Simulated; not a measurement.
**MnPt under changes of volume**

One of the cells (14.656 Å³/atom); the others are scaled copies at fixed shape and fractional positions:

```
Pt Mn
1.0
     2.83000    0.00000    0.00000
     0.00000    2.83000    0.00000
     0.00000    0.00000    3.66000
Pt Mn
1 1
Direct
  0.50000 0.50000 0.50000
  0.00000 0.00000 0.00000
```

```yaml
Program: an electronic-structure code
Functional: HSE06
Potentials_or_basis: built-in PAW
Cutoff: "420 eV (not typed: the program's choice for these potentials)"
k_mesh: 6 × 6 × 4
Occupations: fermi-dirac, width 0.05 eV
Spin: collinear spin, ferromagnetic start
Starting_moments: "[0.0, 4.0] μB"
```

```csv
volume (Å³/atom),energy over the lowest point (meV/atom),pressure (GPa),moment (μB per cell)
13.777,102.16,22.9,4.62
14.070,?,?,?
14.363,38.84,12.5,4.65
14.656,19.31,9.1,4.73
14.949,6.17,5.2,4.74
15.243,0.08,1.6,4.74
15.536,0.00,-1.5,4.74
```

Question: What does the run at 14.070 Å³/atom give?

Answer: Energy over the lowest point 65.58 meV/atom; pressure 17.3 GPa; moment 4.63 μB per cell.

Worked out: A Birch-Murnaghan fit of order 3 (a polynomial in V^(-2/3)) to the other rows has its minimum at 15.39 Å³/atom with B0 = V·E''(V) = 169 GPa and B' = 2.9 at fixed shape and positions, which overstates the stiffness. It gives 66.45 meV/atom at 14.070 Å³/atom, against the run's 65.58, and -dE/dV = 17.2 GPa, against 17.3. The moment follows no smooth curve through the other rows.

Energies are extrapolated to zero smearing.

Caveats: all runs use coarse meshes; the magnetic or orbital state may not be the lowest; the PAW data sets come from PBE, with cores solved anew for the run's functional, which leaves a small shift of forces and pressure; the thresholds are loose for stress.

Cost: 7 timed runs behind this (HSE06 single point; inputs of 2 atoms) needed 20 to 35 s of wall time each (median 23 s), on one NVIDIA H100 GPU, with 2 threads of AMD EPYC 7R13 (Zen 3). The hosts were shared with other jobs. The program was a development build.
